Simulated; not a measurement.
**NaCl across functionals**

```
CELL_PARAMETERS angstrom
0.00000 2.83175 2.83175
2.83175 0.00000 2.83175
2.83175 2.83175 0.00000
ATOMIC_POSITIONS crystal
Na 0.00000 0.00000 0.00000
Cl 0.50000 0.50000 0.50000
```

Atom numbers follow the list: Na1, Cl2.

The structure is an experimental refinement, used without relaxation. It was measured hot, at 423 K.

One fixed cell is solved with several functionals by all-electron LAPW, scalar-relativistically. A positive pressure means that the functional wants a larger cell.

The runs use a Γ-centred 7×7×7 k mesh, Fermi–Dirac smearing of 0.03 eV, basis error target 0.25 meV/atom, no spin polarisation.

```
setting  P (GPa)  gap over the k mesh and a high-symmetry path (eV)  lowest level at Γ above −25 eV, from the valence-band top or, without a gap, the Fermi level (eV)
    PBE     0.43                                               5.06                                                                                             -20.85
    LDA        ?                                                  ?                                                                                             -20.82
 PBEsol    -0.78                                               4.89                                                                                             -20.71
 r²SCAN    -0.78                                               5.84                                                                                             -21.53
```

**Question.** Give the missing entry: row "LDA", column "gap over the k mesh and a high-symmetry path (eV)".

**Answer.** 4.65.

**Question.** Give the missing entry: row "LDA", column "P (GPa)".

**Answer.** -2.67.

Time and hardware: 4 timed runs behind this (inputs of 2 atoms) took 5.2 to 8.8 s of wall time each, on one thread of Intel Xeon Platinum 8259CL (Skylake/Cascade Lake), where recorded. Launch command: `dft run input.yaml --threads 1 --pin off --max-ram 2048MiB --backend cpu --events-out ev --progress --plain --runs-dir out`. Some hosts were shared with other jobs. The program was a development build.
